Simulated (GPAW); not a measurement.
# GaSb (F-43m) in GPAW: settings compared, part 3 of 3

GPAW 26.7.0. Earlier steps stand in the parts before.

## (6) Band structure, vdW-DF2, spin-orbit coupling, no magnetisation

Contents of run.py:

```python
import numpy as np
from ase.dft.bandgap import bandgap
from ase.io import read, write
from gpaw import GPAW, PW
from gpaw.spinorbit import soc_eigenstates

atoms = read('GaSb.cif')

calc = GPAW(mode=PW(600),
            xc={'name': 'vdW-DF2', 'backend': 'libvdwxc'},
            kpts={'size': (6, 6, 6), 'gamma': True},
            occupations={'name': 'fermi-dirac', 'width': 0.05},
            nbands=18,
            convergence={'density': 1e-05, 'energy': 1e-05},
            maxiter=150,
            txt='gpaw.txt')
atoms.calc = calc
energy = atoms.get_potential_energy()
forces = atoms.get_forces()
calc.write('gs.gpw')
write('result.traj', atoms)
print(f'Energy: {energy:.6f} eV')
print('Forces (eV/A):')
print(forces.round(4))
print('Fermi level:', round(calc.get_fermi_level(), 4), 'eV')
print(f'Gap: {bandgap(calc)[0]:.4f} eV, direct: {bandgap(calc, direct=True)[0]:.4f} eV')

path = atoms.cell.bandpath('GXWKGLUWLK,UX', npoints=80, eps=1e-4)
bs_calc = calc.fixed_density(kpts=path, symmetry='off', nbands=30,
                             convergence={'bands': 'CBM+6.0', 'eigenstates': 1e-6}, txt='bands.txt')
bs = bs_calc.band_structure()
bs.write('bs.json')
print(f'Gap on the path: {bandgap(bs_calc)[0]:.4f} eV')

soc = soc_eigenstates(bs_calc, theta=90, phi=45)
np.savetxt('soc_bands.dat', soc.eigenvalues(), fmt='%.4f')
mesh = soc_eigenstates('gs.gpw', theta=90, phi=45)
np.savetxt('soc_mesh.dat', mesh.eigenvalues(), fmt='%.4f')
print('Fermi level with spin-orbit coupling:', round(mesh.fermi_level, 4), 'eV')
```

Contents of GaSb.cif:

```cif
data_GaSb
_cell_length_a 4.32607929
_cell_length_b 4.32607929
_cell_length_c 4.32607929
_cell_angle_alpha 60.00000000
_cell_angle_beta 60.00000000
_cell_angle_gamma 60.00000000
_space_group_name_H-M_alt 'P1'
_space_group_name_Hall 'P 1'
_space_group_IT_number 1
loop_
_space_group_symop_operation_xyz
'x,y,z'
loop_
_atom_site_label
_atom_site_type_symbol
_atom_site_symmetry_multiplicity
_atom_site_Wyckoff_symbol
_atom_site_fract_x
_atom_site_fract_y
_atom_site_fract_z
_atom_site_occupancy
Sb1 Sb 1 a 0.7500000000 0.7500000000 0.7500000000 1
Ga1 Ga 1 a 0.0000000000 0.0000000000 0.0000000000 1
```

Potentials or basis: GPAW PAW data sets (gpaw-data 1.2.1), pw.

The run is started by

```console
OMP_NUM_THREADS=1 python run.py
```

gpaw.txt:

```text
__  _  _
 | _ |_)|_||  |
 |__||  | ||/\| - 26.7.0

Input parameters:
  mode=PW(ecut=600.0),
  convergence={'density': 1e-05, 'energy': 1e-05},
  kpts=MonkhorstPack(size=(6, 6, 6), gamma=True),
  maxiter=150,
  nbands=18,
  occupations=Occupations(name='fermi-dirac', width=0.05),
  xc=XC(name='vdW-DF2', backend='libvdwxc')

Diagonalizing LCAO Hamiltonian
Converting LCAO to pw mode

                          Sb

       Ga

Atoms  # Å, Bohr magnetons
|   | symbol |        x |        y |        z |    initial magnetic moments |
|---|--------|----------|----------|----------|-----------------------------|
| 0 |     Sb | 6.489119 | 3.746495 | 2.649172 | ( 0.0000,  0.0000,  0.0000) |
| 1 |     Ga | 0.000000 | 0.000000 | 0.000000 | ( 0.0000,  0.0000,  0.0000) |

Unit cell  # Å
| periodic |        x |        y |        z |  lengths |    angles |
|----------|----------|----------|----------|----------|-----------|
|      yes | 4.326079 | 0.000000 | 0.000000 | 4.326079 | 60.000000 |
|      yes | 2.163040 | 3.746495 | 0.000000 | 4.326079 | 60.000000 |
|      yes | 2.163040 | 1.248832 | 3.532229 | 4.326079 | 60.000000 |

Number of symmetries: 24
Symmetry operations  # r_c * U_cc + t_c -> r_c
|    | kind |            matrix            |
|----|------|------------------------------|
|  0 |  E   |  1, 0, 0,  0, 1, 0,  0, 0, 1 |
|  1 |  σ   |  1, 0, 0,  0, 0, 1,  0, 1, 0 |
|  2 |  σ   |  1, 0,-1,  0, 1,-1,  0, 0,-1 |
|  3 |  C3  |  1, 0,-1,  0, 0,-1,  0, 1,-1 |
|  4 |  C3  |  1,-1, 0,  0,-1, 1,  0,-1, 0 |
|  5 |  σ   |  1,-1, 0,  0,-1, 0,  0,-1, 1 |
|  6 |  σ   |  0, 1, 0,  1, 0, 0,  0, 0, 1 |
|  7 |  C3  |  0, 1, 0,  0, 0, 1,  1, 0, 0 |
|  8 |  C2  |  0, 1,-1,  1, 0,-1,  0, 0,-1 |
|  9 |  S4  |  0, 1,-1,  0, 0,-1,  1, 0,-1 |
| 10 |  C3  |  0, 0, 1,  1, 0, 0,  0, 1, 0 |
| 11 |  σ   |  0, 0, 1,  0, 1, 0,  1, 0, 0 |
| 12 |  S4  |  0, 0,-1,  1, 0,-1,  0, 1,-1 |
| 13 |  C3  |  0, 0,-1,  0, 1,-1,  1, 0,-1 |
| 14 |  S4  |  0,-1, 1,  1,-1, 0,  0,-1, 0 |
| 15 |  C2  |  0,-1, 1,  0,-1, 0,  1,-1, 0 |
| 16 |  C3  |  0,-1, 0,  1,-1, 0,  0,-1, 1 |
| 17 |  S4  |  0,-1, 0,  0,-1, 1,  1,-1, 0 |
| 18 |  S4  | -1, 1, 0, -1, 0, 1, -1, 0, 0 |
| 19 |  C3  | -1, 1, 0, -1, 0, 0, -1, 0, 1 |
| 20 |  C3  | -1, 0, 1, -1, 1, 0, -1, 0, 0 |
| 21 |  S4  | -1, 0, 1, -1, 0, 0, -1, 1, 0 |
| 22 |  σ   | -1, 0, 0, -1, 1, 0, -1, 0, 1 |
| 23 |  C2  | -1, 0, 0, -1, 0, 1, -1, 1, 0 |

BZ-sampling:
  Number of BZ points: 216
  Number of IBZ points: 16

  Monkhorst-Pack size: [6, 6, 6]
  Monkhorst-Pack shift: [0.08333333333333333, 0.08333333333333333, 0.08333333333333333]

[... 61 lines left out ...]
    |    d |        |      -6.303 |    1.196 |

    Using partial waves for Sb as LCAO basis

  Ga:
    name:    Gallium
    Z:       31.0
    valence: 3
    core:    28
    charge:  0.0  # [|e|]
    compensation charges:
      type: gauss
      rc: 0.37  # [Å]
      lmax: 2
    cutoffs:
      filter: 2.06  # [Å]
      core: 4.17  # [Å]
    projectors
    | kind |    occ | energy [eV] | rcut [Å] |
    |------|--------|-------------|----------|
    |   4s |  2.000 |      -8.945 |    1.164 |
    |   4p |  1.000 |      -2.580 |    1.164 |
    |    s |        |      18.266 |    1.164 |
    |    p |        |      24.631 |    1.164 |
    |    d |        |       0.000 |    1.164 |

    Using partial waves for Ga as LCAO basis

Reference energy: -229166.229777  # eV

eigensolver:
  PPCG
  Converge bands: occupied
  niter=2

density mixing:
  MSR1-Mixer
  Pratt-step length: 0.05
  Maximum mixing coefficient: 0.75
  Old densities: 10
  SVD Regularization: 0.005
  Good broyden scale: 1.0
  Trust region scale: 1.0
  Backstep threshold: 4.0
  History deletion threshold: 6.0
  Fourier metric: weight=20.0, sigma=0.015

occupation numbers:
  Fermi-Dirac:
    width: 0.0500  # eV

poisson solver:
  ecut: 4800.0  # eV

xc functional:
  name: vdW-DF2 with libvdwxc
  Mode: serial
  Semilocal: GGA_X_RPW86+LDA_C_PW with 2 nearest neighbor stencil
  Local blocksize: 50 x 50 x 50
  PAW datasets: PBE

convergence criteria:
- Maximum integral of absolute [dens]ity change: 1e-05 electrons / valence electron
- Maximum [total energy] change in last 3 cyles: 1e-05 eV / valence electron
- Maximum integral of absolute [eigenst]ate change: 4e-08 eV^2 / valence electron
maximum number of iterations: 150

SCF iterations
|iter     | |      energy | eigst |  dens |
|---------|-|-------------|-------|-------|
|iter:   1| | -179.616836 | +0.26 |       |
|iter:   2| | -179.615346 | -1.88 | -1.29 |
|iter:   3| | -179.539109 | -1.95 | -1.31 |
|iter:   4| | -179.542013 | -2.76 | -1.91 |
|iter:   5| | -179.543245 | -4.10 | -2.52 |
|iter:   6| | -179.543397 | -4.71 | -3.07 |
|iter:   7| | -179.543419c| -5.71 | -3.66 |
|iter:   8| | -179.543423c| -6.07 | -4.14 |
|iter:   9| | -179.543423c| -7.54c| -5.08c|

Converged in 9 steps
Energy contributions relative to reference atoms: (reference = -229166.229777)

Energy contributions:
  Kinetic:          19.040832
  Coulomb:         -16.517042
  Zero:             -0.126595
  External:          0.000000
  Xc:             -181.940130
  Entropy:          -0.000977
  Spinorbit:         0.000000
  ----------------------------
  Free energy:    -179.543911
  Extrapolated:   -179.543423

dipole moment: (-15.707900, -9.068960, -6.412723)  # |e|*Ang

Fermi level: 5.053
Eigenvalues  # (at kpt = [0.000, 0.000, 0.000])
| band index |      eig [eV] | occ [0-2] |
|------------|---------------|-----------|
|          0 |       -24.056 |     2.000 |
|        ... |               |           |
|          2 |       -24.056 |     2.000 |
|          3 |       -24.039 |     2.000 |
|          4 |       -24.039 |     2.000 |
|          5 |        -6.462 |     2.000 |
|          6 |         4.873 |     1.947 |
|          7 |         5.017 |     1.347 |
[... 8 lines left out ...]
|         16 |        14.613 |     0.000 |
|         17 |        14.613 |     0.000 |

No gap
No difference between direct/indirect transitions

Forces  # eV/Ang
|       x |        y |       z |
|---------|----------|---------|
| 0.00000 | -0.00000 | 0.00000 |  # Sb   0
| 0.00000 |  0.00000 | 0.00000 |  # Ga   1

# Writing to gs.gpw (mode='')
```

stdout:

```text
Energy: -179.543423 eV
Forces (eV/A):
[[ 0. -0.  0.]
 [ 0.  0.  0.]]
Fermi level: 5.0528 eV
Gap: 0.0000 eV, direct: 0.0000 eV
Gap on the path: 0.0000 eV
Fermi level with spin-orbit coupling: 5.2441 eV
```

bands.txt:

```text
Diagonalizing LCAO Hamiltonian
Converting LCAO to pw mode
convergence criteria:
- Maximum integral of absolute [eigenst]ate change: 1e-06 eV^2 / valence electron
maximum number of iterations: 150

SCF iterations
|iter     | |      energy | eigst |  dens |
[... 86 lines left out ...]
         [0.41666667, 0.41666667, 0.66666667],
         [0.40277778, 0.40277778, 0.69444444],
         [0.38888889, 0.38888889, 0.72222222],
         [0.375     , 0.375     , 0.75      ],
         [0.625     , 0.25      , 0.625     ],
         [0.59375   , 0.1875    , 0.59375   ],
         [0.5625    , 0.125     , 0.5625    ],
         [0.53125   , 0.0625    , 0.53125   ],
         [0.5       , 0.        , 0.5       ]])),
  maxiter=150,
  nbands=30,
  occupations=Occupations(name='fermi-dirac', width=0.05),
  symmetry=Symmetry(point_group=False, time_reversal=False),
  xc=XC(name='vdW-DF2', backend='libvdwxc')
```

Results:

```
Free energy             : -179.5439 eV
Band gap along the path : none (metal or under the smearing width)
```

Levels at the corners of the path, in eV from the Fermi level:
```
point  band 14  band 15  band 16  band 17  band 18  band 19  band 20  band 21  band 22  band 23
    Γ    -0.77    -0.37    -0.37     0.03     0.03     0.03     0.03     2.44     2.44     2.68
    X    -7.07    -2.91    -2.91    -2.62    -2.62     0.69     0.69     1.08     1.08     8.23
    W    -6.87    -3.76    -3.39    -3.29    -3.26     3.15     3.60     4.14     4.16     4.19
    K    -6.83    -3.92    -3.69    -2.39    -2.37     1.18     1.22     3.58     3.74     6.23
    Γ    -0.77    -0.37    -0.37     0.03     0.03     0.03     0.03     2.44     2.44     2.68
    L    -6.59    -1.61    -1.61    -1.14    -1.14     0.12     0.12     3.52     3.52     3.66
    U    -6.83    -3.92    -3.69    -2.39    -2.37     1.18     1.22     3.58     3.74     6.23
    W    -6.87    -3.76    -3.39    -3.29    -3.26     3.15     3.60     4.14     4.16     4.19
    L    -6.59    -1.61    -1.61    -1.14    -1.14     0.12     0.12     3.52     3.52     3.66
    K    -6.83    -3.92    -3.69    -2.39    -2.37     1.18     1.22     3.58     3.74     6.23
    U    -6.83    -3.92    -3.69    -2.39    -2.37     1.18     1.22     3.58     3.74     6.23
    X    -7.07    -2.91    -2.91    -2.62    -2.62     0.69     0.69     1.08     1.08     8.23
```

Caveat: spin-orbit coupling was added after a scalar SCF, so levels and gaps hold it while energy, forces, pressure and moments don't; this program's spin-orbit splittings come out too wide for heavy elements; the PAW data sets were made with another functional, which shifts forces and pressure a little; this crystal is a semiconductor, whose small gap the functional closes, so the metal is an error of the method.

## (7) Overview

| task | level | spin | k mesh | band path | band points | spin axis theta (degrees) | spin axis phi (degrees) | gap on the mesh (eV) | pressure (GPa) |
| --- | --- | --- | --- | --- | --- | --- | --- | --- | --- |
| band structure | r2SCAN | off | 8 × 8 × 8 | GXWKGLUWLK,UX | 60 | - | - | 0.51 | 0.2 |
| band structure | r2SCAN | SOC, no magnetisation | 6 × 6 × 6 | GXWKGLUWLK,UX | 100 | 90 | 45 | 0.26 | 0.2 |
| band structure | mBEEF | SOC, no magnetisation | 6 × 6 × 6 | GXWKGLUWLK,UX | 60 | 90 | 45 | - | 0.2 |
| equation of state | SCAN | off | 6 × 6 × 6 | - | - | - | - | - | - |
| band structure | vdW-DF2 | SOC, no magnetisation | 6 × 6 × 6 | GXWKGLUWLK,UX | 80 | 90 | 45 | - | - |

Alike in all rows: potentials or basis GPAW PAW data sets (gpaw-data 1.2.1), pw; cell as given; cutoff (eV) 600; smearing fermi-dirac 0.05 eV.

Caveats: the PAW data sets were made with another functional, which shifts forces and pressure a little; spin-orbit coupling was added after a scalar SCF, so levels and gaps hold it while energy, forces, pressure and moments don't (some runs); this program's spin-orbit splittings come out too wide for heavy elements (some runs); this crystal is a semiconductor, whose small gap the functional closes, so the metal is an error of the method (some runs); spin-orbit coupling is left out, which moves the levels of the heavy elements (some runs).

Absolute energies hang on the potentials; compare differences alone.

## (8) Comparison with measurements

Step 2. Measured gap of GaSb: 0.811 eV (direct; 4.2 K; a printed reference work, data compilation). This calculation gives 0.51 eV (-0.30 eV). Spin-orbit coupling on Ga, Sb is left out. The value is that of r2SCAN, without temperature or zero-point motion.

Step 3. Measured gap of GaSb: 0.811 eV (direct; 4.2 K; a printed reference work, data compilation). This calculation gives 0.26 eV (-0.55 eV). The value is that of r2SCAN, without temperature or zero-point motion.

Step 4. Against the measured gap of GaSb, 0.811 eV (direct; 4.2 K; a printed reference work, data compilation), the calculated 0.00 eV is off by -0.81 eV. The value is that of mBEEF, without temperature or zero-point motion.

Step 6. Against the measured gap of GaSb, 0.811 eV (direct; 4.2 K; a printed reference work, data compilation), the calculated 0.00 eV is off by -0.81 eV. The value is that of vdW-DF2, without temperature or zero-point motion.
